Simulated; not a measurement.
**NbB2: response to strain**

NbB2 is deformed so: equal xy, yz and zx engineering shear strains of -1 %. What stress and forces result, by LAPW, PAW and all-electron datasets made for the crystal?

Computed with an electronic-structure code (DFT PBEsol, scalar-relativistic, unless a step's input says otherwise).

## Step 1: The starting structure

The structure is hexagonal, space group P6/mmm (No. 191). Conventional cell: a = 3.110 Å, b = 3.110 Å, c = 3.270 Å, α = 90.00°, β = 90.00°, γ = 120.00°. Nb (site symmetry 6/mmm) has 12 B at 2.43 Å in its first shell of neighbours. B (site symmetry -6m2) is surrounded by 3 B at 1.80 Å and 6 Nb at 2.43 Å.

Coordinates:

```cif
data_structure
_symmetry_space_group_name_H-M 'P6/mmm'
_symmetry_Int_Tables_number 191
_cell_length_a 3.1100
_cell_length_b 3.1100
_cell_length_c 3.2700
_cell_angle_alpha 90.000
_cell_angle_beta 90.000
_cell_angle_gamma 120.000
_cell_volume 27.39
loop_
_atom_site_label
_atom_site_type_symbol
_atom_site_symmetry_multiplicity
_atom_site_Wyckoff_symbol
_atom_site_fract_x
_atom_site_fract_y
_atom_site_fract_z
_atom_site_occupancy
Nb1 Nb 1 a 0.00000 0.00000 0.00000 1
B1 B 2 d 0.33333 0.66667 0.50000 1
```

The file gives the conventional cell by its symmetry; the runs use the cell typed in the input.

Atoms are numbered in the order of the input: Nb1, B2, B3.

## Step 2: After the deformation

Space group P6/mmm before, P-1 after.

## Step 3: LAPW, all electrons

Contents of input.yaml:

```yaml
crystal:
  lattice:
    - [3.1100004305, -0.0155500022, -0.0155500022]
    - [-1.5684669122, 2.7011143797, -0.0056916958]
    - [-0.01635, -0.01635, 3.27]
  atoms:
    - { symbol: Nb, position: [0.0, 0.0, 0.0] }
    - { symbol: B, position: [0.3333333333, 0.6666666667, 0.5] }
    - { symbol: B, position: [0.6666666667, 0.3333333333, 0.5] }
kpoints:
  mp_grid: { grid: [15, 15, 13] }
  band_path:
    path:
      - [0.0, 0.0, 0.0]
      - [0.0, 0.0, 0.5]
      - [-0.5, 0.5, 0.0]
      - [0.0, 0.0, 0.0]
      - [0.0, -0.5, 0.0]
      - [-0.5, 0.0, 0.5]
      - [0.0, 0.0, 0.0]
      - [-0.5, 0.0, 0.0]
      - [0.0, -0.5, 0.5]
    npoints: 5
scf:
  occupations: { method: fermi_dirac, width: 0.08 }
hamiltonian:
  xc: pbesol
  pseudopotentials: { kind: all_electron, lapw: { basis_error: 0.001 } }
output:
  forces: true
  stress: true
  eigenvalues: true
```

Run with:

```bash
$ dft run input.yaml --threads 1 --pin off --max-ram 4096MiB --backend cpu --events-out ev --progress --plain --runs-dir out
```

## Step 4: PAW on the default files

Contents of input.yaml:

```yaml
crystal:
  lattice:
    - [3.1100004305, -0.0155500022, -0.0155500022]
    - [-1.5684669122, 2.7011143797, -0.0056916958]
    - [-0.01635, -0.01635, 3.27]
  atoms:
    - { symbol: Nb, position: [0.0, 0.0, 0.0] }
    - { symbol: B, position: [0.3333333333, 0.6666666667, 0.5] }
    - { symbol: B, position: [0.6666666667, 0.3333333333, 0.5] }
kpoints:
  mp_grid: { grid: [15, 15, 13] }
scf:
  occupations: { method: fermi_dirac, width: 0.08 }
hamiltonian:
  xc: pbesol
  pseudopotentials: { kind: paw }
output:
  forces: true
  stress: true
  eigenvalues: true
  efg: { contact_densities: true }
```

## Step 5: All-electron PAW on datasets made for the crystal

input.yaml, as its differences from that of step 4:

```diff
@@ -15,3 +15,3 @@
   xc: pbesol
-  pseudopotentials: { kind: paw }
+  pseudopotentials: { kind: all_electron, datasets: crystal }
 output:
```

(Steps that only read results are left out.)

Before running it: what results should come out? Wanted: pressure; largest shear or deviatoric stress.

**Answer**, as computed:

```
                                 quantity                                              value
                                 pressure  LAPW -1.09, PAW -1.05, crystal datasets -1.08 GPa
largest shear or deviatoric stress (LAPW)                                           2.51 GPa
```

**Reading.** The largest part of the stress beyond the pressure is 2.51 GPa in size, in the xy component; the atoms are carried along and not relaxed. No run of the undeformed cell stands beside it, so pressure and stress hold what the given cell had before the change, as far as its symmetry allows. PAW: stress within 0.06 GPa of LAPW. Crystal datasets: stress within 0.01 GPa of LAPW.

Time and hardware: 3 timed runs behind this (inputs of 3 atoms) needed 53 s to 9.3 min of wall time each, on one thread of Intel Xeon at 2.5 GHz (Skylake/Cascade Lake). The hosts were shared with other jobs. The program was a development build.
